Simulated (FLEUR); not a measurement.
# CdTe (F-43m) in FLEUR: further runs

One crystal, CdTe, is run at these levels: revPBE; tasks: band structure, equation of state.

Program: FLEUR MaX-R8.1 (later development tree). These are calculated values, not measurements. Logs are shortened: lines on timing, memory, paths and dates and some standing lists are left out, and cuts for length are marked.

**Measured values to compare with.**

A printed reference work, data compilation reports, for a bulk crystal of CdTe at 0 K: band gap 1.607 eV.

The results are compared with them further down.

### 1 The structure

It takes space group F-43m (No. 216, cubic). Conventional cell: a = 6.410 Å, b = 6.410 Å, c = 6.410 Å, α = 90.00°, β = 90.00°, γ = 90.00°. Te (site symmetry -43m) has 4 Cd at 2.78 Å as nearest neighbours. Cd (site symmetry -43m) is surrounded by 4 Te at 2.78 Å.

### 2 Band structure, revPBE

The input, inp.xml:

```xml
<?xml version="1.0" encoding="UTF-8" standalone="no"?>
<fleurInput fleurInputVersion="0.39">
   <comment>
      CdTe                                                                                                
   </comment>
   <calculationSetup>
      <cutoffs Kmax="3.8" Gmax="11.8" GmaxXC="11.8" numbands="0"/>
      <scfLoop itmax="60" minDistance="0.00001" maxIterBroyd="15" imix="Anderson" alpha="0.05" precondParam="0.0" spinf="2.0" sdNocoIR="T"/>
      <coreElectrons ctail="T" frcor="F" kcrel="0" coretail_lmax="0"/>
      <xcFunctional name="rpbe" relativisticCorrections="F"/>
      <magnetism jspins="1"/>
      <soc l_soc="F" theta="0.0" phi="0.0" spav="F"/>
      <expertModes spex="0" secvar="F"/>
      <geometryOptimization l_f="F" forcealpha="1.0" forcemix="BFGS" epsdisp="0.00001" epsforce="0.00001"/>
      <ldaU l_linMix="F" mixParam="0.05" spinf="1.0"/>
   </calculationSetup>
   <cell>
      <bzIntegration valenceElectrons="42.0" mode="hist" fermiSmearingEnergy="0.00183747">
         <kPointListSelection listName="default-1"/>
         <!-- k-points included here -->
         <xi:include xmlns:xi="http://www.w3.org/2001/XInclude" href="kpts.xml"> </xi:include>
      </bzIntegration>
      <!-- symmetry operations included here -->
      <xi:include xmlns:xi="http://www.w3.org/2001/XInclude" href="sym.xml"> </xi:include>
      <bulkLattice scale="1.0">
         <bravaisMatrix>
[... 30 lines left out ...]
         </electronConfig>
         <energyParameters s="5" p="5" d="4" f="4"/>
         <lo type="SCLO" l="0" n="4" eDeriv="0"/>
         <lo type="SCLO" l="1" n="4" eDeriv="0"/>
         <lo type="SCLO" l="1" n="4" eDeriv="1"/>
         <lo type="SCLO" l="2" n="4" eDeriv="2"/>
         <lo type="SCLO" l="3" n="4" eDeriv="2"/>
      </species>
   </atomSpecies>
   <atomGroups>
      <atomGroup species="Tellurium (Te)">
         <relPos label="                   1">-1.000/4.000 -1.000/4.000 -1.000/4.000</relPos>
         <force calculate="T" relaxXYZ="TTT"/>
      </atomGroup>
      <atomGroup species="Cadmium (Cd)">
         <relPos label="                   2">.0000000000 .0000000000 .0000000000</relPos>
         <force calculate="T" relaxXYZ="TTT"/>
      </atomGroup>
   </atomGroups>
   <output dos="F" band="F" slice="F">
      <checks vchk="F" cdinf="F"/>
      <bandDOS minEnergy="-.5*Htr" maxEnergy="0.5*Htr" sigma="0.015" storeEVData="T"/>
      <vacuumDOS vacdos="F" integ="F" star="F" nstars="0" locx1="0.0" locy1="0.0" locx2="0.0" locy2="0.0" nstm="0" tworkf="0.0"/>
      <unfoldingBand unfoldBand="F" supercellX="1" supercellY="1" supercellZ="1"/>
      <plotting iplot="0" polar="F">
         <plot TwoD="T" vec1="  1.0  0.0  0.0" vec2="  0.0  1.0  0.0" vec3="  0.0  0.0  1.0" zero="  0.0  0.0  0.0" file="plot"/>
      </plotting>
      <chargeDensitySlicing numkpt="0" minEigenval="0.0" maxEigenval="0.0" nnne="0" pallst="F"/>
      <specialOutput eonly="F"/>
      <moessbauerParams electricFieldGradient="T" isomerShift="T" coreHyperfine="T" valenceHyperfine="T"/>
      <magneticCircularDichroism mcd="F" energyLo="-10.0" energyUp="0.0"/>
   </output>
  <!-- We include the file relax.xml here to enable relaxations (see documentation) -->
  <xi:include xmlns:xi="http://www.w3.org/2001/XInclude" href="relax.xml"> <xi:fallback/> </xi:include>
</fleurInput>
```

The input, crystal.txt:

```
CdTe
&input cartesian=F /
0.0000000000  3.2050000000  3.2050000000
3.2050000000  0.0000000000  3.2050000000
3.2050000000  3.2050000000  0.0000000000
1.8897261246
1.0 1.0 1.0

2
52 0.7500000000  0.7500000000  0.7500000000
48 0.0000000000  0.0000000000  0.0000000000

&kpt div1=7 div2=7 div3=7 gamma=T /
```

The input, inp.xml (bands):

```
<?xml version="1.0" encoding="UTF-8" standalone="no"?>
<fleurInput fleurInputVersion="0.39">
   <comment>
      CdTe                                                                                                
   </comment>
   <calculationSetup>
      <cutoffs Kmax="3.8" Gmax="11.8" GmaxXC="11.8" numbands="0"/>
      <scfLoop itmax="60" minDistance="0.00001" maxIterBroyd="15" imix="Anderson" alpha="0.05" precondParam="0.0" spinf="2.0" sdNocoIR="T"/>
      <coreElectrons ctail="T" frcor="F" kcrel="0" coretail_lmax="0"/>
      <xcFunctional name="rpbe" relativisticCorrections="F"/>
      <magnetism jspins="1"/>
      <soc l_soc="F" theta="0.0" phi="0.0" spav="F"/>
      <expertModes spex="0" secvar="F"/>
      <geometryOptimization l_f="F" forcealpha="1.0" forcemix="BFGS" epsdisp="0.00001" epsforce="0.00001"/>
      <ldaU l_linMix="F" mixParam="0.05" spinf="1.0"/>
   </calculationSetup>
   <cell>
      <bzIntegration valenceElectrons="42.0" mode="hist" fermiSmearingEnergy="0.00183747">
         <kPointListSelection listName="path-1"/>
         <!-- k-points included here -->
         <xi:include xmlns:xi="http://www.w3.org/2001/XInclude" href="kpts.xml"> </xi:include>
      </bzIntegration>
      <!-- symmetry operations included here -->
      <xi:include xmlns:xi="http://www.w3.org/2001/XInclude" href="sym.xml"> </xi:include>
      <bulkLattice scale="1.0">
         <bravaisMatrix>
[... 31 lines left out ...]
         <energyParameters s="5" p="5" d="4" f="4"/>
         <lo type="SCLO" l="0" n="4" eDeriv="0"/>
         <lo type="SCLO" l="1" n="4" eDeriv="0"/>
         <lo type="SCLO" l="1" n="4" eDeriv="1"/>
         <lo type="SCLO" l="2" n="4" eDeriv="2"/>
         <lo type="SCLO" l="3" n="4" eDeriv="2"/>
      </species>
   </atomSpecies>
   <atomGroups>
      <atomGroup species="Tellurium (Te)">
         <relPos label="                   1">-1.000/4.000 -1.000/4.000 -1.000/4.000</relPos>
         <force calculate="T" relaxXYZ="TTT"/>
      </atomGroup>
      <atomGroup species="Cadmium (Cd)">
         <relPos label="                   2">.0000000000 .0000000000 .0000000000</relPos>
         <force calculate="T" relaxXYZ="TTT"/>
      </atomGroup>
   </atomGroups>
   <output dos="F" band="T" slice="F">
      <checks vchk="F" cdinf="F"/>
      <bandDOS minEnergy="-.5*Htr" maxEnergy="0.5*Htr" sigma="0.015" storeEVData="T"/>
      <vacuumDOS vacdos="F" integ="F" star="F" nstars="0" locx1="0.0" locy1="0.0" locx2="0.0" locy2="0.0" nstm="0" tworkf="0.0"/>
      <unfoldingBand unfoldBand="F" supercellX="1" supercellY="1" supercellZ="1"/>
      <plotting iplot="0" polar="F">
         <plot TwoD="T" vec1="  1.0  0.0  0.0" vec2="  0.0  1.0  0.0" vec3="  0.0  0.0  1.0" zero="  0.0  0.0  0.0" file="plot"/>
      </plotting>
      <chargeDensitySlicing numkpt="0" minEigenval="0.0" maxEigenval="0.0" nnne="0" pallst="F"/>
      <specialOutput eonly="F"/>
      <moessbauerParams electricFieldGradient="T" isomerShift="T" coreHyperfine="T" valenceHyperfine="T"/>
      <magneticCircularDichroism mcd="F" energyLo="-10.0" energyUp="0.0"/>
   </output>
  <!-- We include the file relax.xml here to enable relaxations (see documentation) -->
  <xi:include xmlns:xi="http://www.w3.org/2001/XInclude" href="relax.xml"> <xi:fallback/> </xi:include>
</fleurInput>
```

Potentials or basis: all-electron, FLAPW.

Started as:

```sh
$ inpgen -f crystal.txt -profile fastHighL
$ # inp.xml edited to the form shown
$ fleur_MPI
$ fleur_MPI   # second run, on inp.xml (bands)
```

What it wrote:

```text
Welcome to FLEUR        (www.flapw.de)
      MaX-Release 8.1          (www.max-centre.eu)

 ========== k-point set info ==========
 Selected k-point list: default-1
 k-point list type: mesh
 7 x 7 x 7
 Number of k points: 20

 ------------Calculation Setup---------------------------
 Number of MPI-tasks      :            1
 Number of PE/node        :            1
 Number of OMP-threads    :            1
 Most efficient MPI parallelization for:
           1           2           4           5          10          20
 Additional eigenvalue parallelization possible
 Number of basis functions:          508
 Approximate size of matrices (H+S) per k-point:         0.008 GB
 --------------------------------------------------------
 Iteration:     1   Distance:       5.63528842 me/bohr^3
 Iteration:     2   Distance:       5.21214962 me/bohr^3
 Iteration:     3   Distance:       3.14785460 me/bohr^3
 Iteration:     4   Distance:       1.03312775 me/bohr^3
 Iteration:     5   Distance:       0.73260565 me/bohr^3
 Iteration:     6   Distance:       0.16803814 me/bohr^3
 Iteration:     7   Distance:       0.12668427 me/bohr^3
 Iteration:     8   Distance:       0.04203799 me/bohr^3
 Iteration:     9   Distance:       0.01429855 me/bohr^3
 Iteration:    10   Distance:       0.00546454 me/bohr^3
 Iteration:    11   Distance:       0.00069873 me/bohr^3
 Iteration:    12   Distance:       0.00068112 me/bohr^3
 Iteration:    13   Distance:       0.00010559 me/bohr^3
 Iteration:    14   Distance:       0.00002675 me/bohr^3
 Iteration:    15   Distance:       0.00003049 me/bohr^3
 Iteration:    16   Distance:       0.00002740 me/bohr^3
 Iteration:    17   Distance:       0.00001407 me/bohr^3
 Iteration:    18   Distance:       0.00000559 me/bohr^3

 ********************************************************************
 Run finished successfully
 Stop message:
   all done
 ********************************************************************
```

It took 78 s on 1 thread of Arm Neoverse V1, shared host; peak memory 0.08 GiB.

What came out:

* Free energy: -337240.0139 eV
* Band gap on the k mesh: 0.98 eV, direct
* Band gap along the path: 0.98 eV, direct
* Valence electrons inside the program's atomic spheres: Te 19.08; Cd 18.60 (radii Te 2.3, Cd 2.56 bohr)

Levels at the corners of the path, in eV from the valence-band top:
```tsv
point	band 19	band 20	band 21	band 22	band 23	band 24
Γ	0.00	0.00	0.00	0.98	4.64	4.64
X	-4.43	-1.96	-1.96	2.66	2.74	9.13
W	-4.31	-2.43	-2.31	4.41	4.78	5.69
K	-4.33	-2.67	-1.63	2.97	4.64	7.52
Γ	0.00	0.00	0.00	0.98	4.64	4.64
L	-4.57	-0.82	-0.82	1.94	5.24	5.24
U	-4.33	-2.67	-1.63	2.97	4.64	7.52
W	-4.31	-2.43	-2.31	4.41	4.78	5.69
L	-4.57	-0.82	-0.82	1.94	5.24	5.24
K	-4.33	-2.67	-1.63	2.97	4.64	7.52
U	-4.33	-2.67	-1.63	2.97	4.64	7.52
X	-4.43	-1.96	-1.96	2.66	2.74	9.13
```

Core levels (eV from the Fermi level):
```tsv
atom	levels
1 Te	1s1/2 -31603.3, 2s1/2 -4840.4, 2p1/2 -4534.3, 2p3/2 -4259.8, 3s1/2 -959.0, 3p1/2 -833.2, 3p3/2 -782.1, 4s1/2 -158.8, 3d3/2 -560.4, 3d5/2 -549.7
2 Cd	1s1/2 -26507.3, 2s1/2 -3931.2, 2p1/2 -3659.0, 2p3/2 -3466.6, 3s1/2 -729.8, 3p1/2 -620.8, 3p3/2 -586.4, 3d3/2 -393.8, 3d5/2 -386.8
```

Caveat: spin-orbit coupling is left out, which moves the levels of the heavy elements.

### 3 Equation of state, revPBE, 30.95 Å³/atom (volume scaled by 0.94)

Changes to inp.xml since step 2:

```diff
@@ -24,3 +24,3 @@
       <xi:include xmlns:xi="http://www.w3.org/2001/XInclude" href="sym.xml"> </xi:include>
-      <bulkLattice scale="1.0">
+      <bulkLattice scale="0.9795861087">
          <bravaisMatrix>
@@ -34,3 +34,3 @@
       <species name="Tellurium (Te)" element="Te" atomicNumber="52">
-         <mtSphere radius="2.3" gridPoints="761" logIncrement="0.017"/>
+         <mtSphere radius="2.23" gridPoints="761" logIncrement="0.017"/>
          <atomicCutoffs lmax="9" lnonsphr="7"/>
@@ -51,3 +51,3 @@
       <species name="Cadmium (Cd)" element="Cd" atomicNumber="48">
-         <mtSphere radius="2.56" gridPoints="847" logIncrement="0.015"/>
+         <mtSphere radius="2.48" gridPoints="847" logIncrement="0.015"/>
          <atomicCutoffs lmax="10" lnonsphr="8"/>
```

Potentials or basis: all-electron, FLAPW.

Started as:

```sh
$ inpgen -f crystal.txt -profile fastHighL
$ # inp.xml edited to the form shown
$ fleur_MPI
```

What it wrote:

```text
Welcome to FLEUR        (www.flapw.de)
      MaX-Release 8.1          (www.max-centre.eu)

 ========== k-point set info ==========
 Selected k-point list: default-1
 k-point list type: mesh
 7 x 7 x 7
 Number of k points: 20

 ------------Calculation Setup---------------------------
 Number of MPI-tasks      :            1
 Number of PE/node        :            1
 Number of OMP-threads    :            1
 Most efficient MPI parallelization for:
           1           2           4           5          10          20
 Additional eigenvalue parallelization possible
 Number of basis functions:          478
 Approximate size of matrices (H+S) per k-point:         0.007 GB
 --------------------------------------------------------
 Iteration:     1   Distance:       5.84497958 me/bohr^3
 Iteration:     2   Distance:       5.40038600 me/bohr^3
 Iteration:     3   Distance:       3.24763660 me/bohr^3
 Iteration:     4   Distance:       1.04855592 me/bohr^3
 Iteration:     5   Distance:       0.73503374 me/bohr^3
 Iteration:     6   Distance:       0.16687850 me/bohr^3
 Iteration:     7   Distance:       0.12611357 me/bohr^3
 Iteration:     8   Distance:       0.04237557 me/bohr^3
 Iteration:     9   Distance:       0.01229694 me/bohr^3
 Iteration:    10   Distance:       0.00535141 me/bohr^3
 Iteration:    11   Distance:       0.00078722 me/bohr^3
 Iteration:    12   Distance:       0.00075147 me/bohr^3
 Iteration:    13   Distance:       0.00012399 me/bohr^3
 Iteration:    14   Distance:       0.00003806 me/bohr^3
 Iteration:    15   Distance:       0.00002683 me/bohr^3
 Iteration:    16   Distance:       0.00002441 me/bohr^3
 Iteration:    17   Distance:       0.00001383 me/bohr^3
 Iteration:    18   Distance:       0.00000493 me/bohr^3

 ********************************************************************
 Run finished successfully
 Stop message:
   all done
 ********************************************************************
```

Wall time 62 s (1 thread of Arm Neoverse V1, shared host); peak memory 0.09 GiB.

Results:

```
Free energy                                           : -337239.7823 eV
Band gap on the k mesh                                : 1.17 eV, direct
Valence electrons inside the program's atomic spheres : Te 18.86; Cd 18.48 (radii Te 2.23, Cd 2.48 bohr)
```

Caveat: the plane-wave cutoff is short for the semicore states, which can make moduli rough; spin-orbit coupling is left out, which moves the levels of the heavy elements.

### 4 Equation of state, revPBE, 31.60 Å³/atom (volume scaled by 0.96)

Changes to inp.xml since step 3:

```diff
@@ -24,3 +24,3 @@
       <xi:include xmlns:xi="http://www.w3.org/2001/XInclude" href="sym.xml"> </xi:include>
-      <bulkLattice scale="0.9795861087">
+      <bulkLattice scale="0.9864848297">
          <bravaisMatrix>
```

Started as:

```sh
$ inpgen -f crystal.txt -profile fastHighL
$ # inp.xml edited to the form shown
$ fleur_MPI
```

Run time: 65 s. Hardware: 1 thread of Arm Neoverse V1, shared host; peak memory 0.09 GiB.

Results (log left out):

```
Free energy                                           : -337239.8521 eV
Band gap on the k mesh                                : 1.11 eV, direct
Valence electrons inside the program's atomic spheres : Te 18.85; Cd 18.46 (radii Te 2.23, Cd 2.48 bohr)
```

Caveat: the plane-wave cutoff is short for the semicore states, which can make moduli rough; spin-orbit coupling is left out, which moves the levels of the heavy elements.

### 5 Equation of state, revPBE, 32.92 Å³/atom

Changes to inp.xml since step 4:

```diff
@@ -24,3 +24,3 @@
       <xi:include xmlns:xi="http://www.w3.org/2001/XInclude" href="sym.xml"> </xi:include>
-      <bulkLattice scale="0.9864848297">
+      <bulkLattice scale="1.0000000000">
          <bravaisMatrix>
```

Started as:

```sh
$ inpgen -f crystal.txt -profile fastHighL
$ # inp.xml edited to the form shown
$ fleur_MPI
```

It took 70 s on 1 thread of Arm Neoverse V1, shared host; peak memory 0.09 GiB.

The run converged. Its results:

```yaml
Free_energy: -337239.9625 eV
Band_gap_on_the_k_mesh: 0.98 eV, direct
Valence_electrons_inside_the_program's_atomic_spheres: Te 18.83; Cd 18.42 (radii Te 2.23, Cd 2.48 bohr)
```

Caveat: the plane-wave cutoff is short for the semicore states, which can make moduli rough; spin-orbit coupling is left out, which moves the levels of the heavy elements.

### 6 Equation of state, revPBE, 34.24 Å³/atom (volume scaled by 1.04)

Changes to inp.xml since step 5:

```diff
@@ -24,3 +24,3 @@
       <xi:include xmlns:xi="http://www.w3.org/2001/XInclude" href="sym.xml"> </xi:include>
-      <bulkLattice scale="1.0000000000">
+      <bulkLattice scale="1.0131594038">
          <bravaisMatrix>
```

Potentials or basis: all-electron, FLAPW.

Started as:

```sh
$ inpgen -f crystal.txt -profile fastHighL
$ # inp.xml edited to the form shown
$ fleur_MPI
```

Wall time 70 s (1 thread of Arm Neoverse V1, shared host); peak memory 0.09 GiB.

It converged, with:

* Free energy: -337240.0358 eV
* Band gap on the k mesh: 0.86 eV, direct
* Valence electrons inside the program's atomic spheres: Te 18.81; Cd 18.39 (radii Te 2.23, Cd 2.48 bohr)

Caveat: the plane-wave cutoff is short for the semicore states, which can make moduli rough; spin-orbit coupling is left out, which moves the levels of the heavy elements.

### 7 Equation of state, revPBE, 34.90 Å³/atom (volume scaled by 1.06)

Changes to inp.xml since step 6:

```diff
@@ -24,3 +24,3 @@
       <xi:include xmlns:xi="http://www.w3.org/2001/XInclude" href="sym.xml"> </xi:include>
-      <bulkLattice scale="1.0131594038">
+      <bulkLattice scale="1.0196128224">
          <bravaisMatrix>
```

Started as:

```sh
$ inpgen -f crystal.txt -profile fastHighL
$ # inp.xml edited to the form shown
$ fleur_MPI
```

It took 69 s on 1 thread of Arm Neoverse V1, shared host; peak memory 0.09 GiB.

It converged, with:

| Property | Result |
| --- | --- |
| Free energy | -337240.0598 eV |
| Band gap on the k mesh | 0.81 eV, direct |
| Valence electrons inside the program's atomic spheres | Te 18.81; Cd 18.38 (radii Te 2.23, Cd 2.48 bohr) |

Caveat: the plane-wave cutoff is short for the semicore states, which can make moduli rough; spin-orbit coupling is left out, which moves the levels of the heavy elements.

### 8 Equation of state, revPBE

This step only gathers the single runs of the series.

Results:

```
Equilibrium volume : 36.63 Å³/atom (rough: see the caveat)
Bulk modulus       : 48 GPa (rough)
```

Energy against volume, from the lowest point:
| volume (Å³/atom) | energy (meV/atom) |
| --- | --- |
| 30.947 | 138.74 |
| 31.605 | 103.82 |
| 32.922 | 48.63 |
| 34.239 | 11.99 |
| 34.897 | 0.00 |

Caveat: the fit is doubtful: noisy points or a state that changes with volume; the minimum lies near or beyond the end of the volumes run; the plane-wave cutoff is short for the semicore states, which can make moduli rough. The run has no spin-orbit coupling, so splittings on Te are missing.

### 9 Against experiment

Step 2. Measured gap of CdTe: 1.607 eV (0 K; a printed reference work, data compilation). This calculation gives 0.98 eV (-0.62 eV). Spin-orbit coupling on Cd, Te is left out. The value is that of revPBE, without temperature or zero-point motion. Semilocal functionals fall short of measured gaps as a rule.
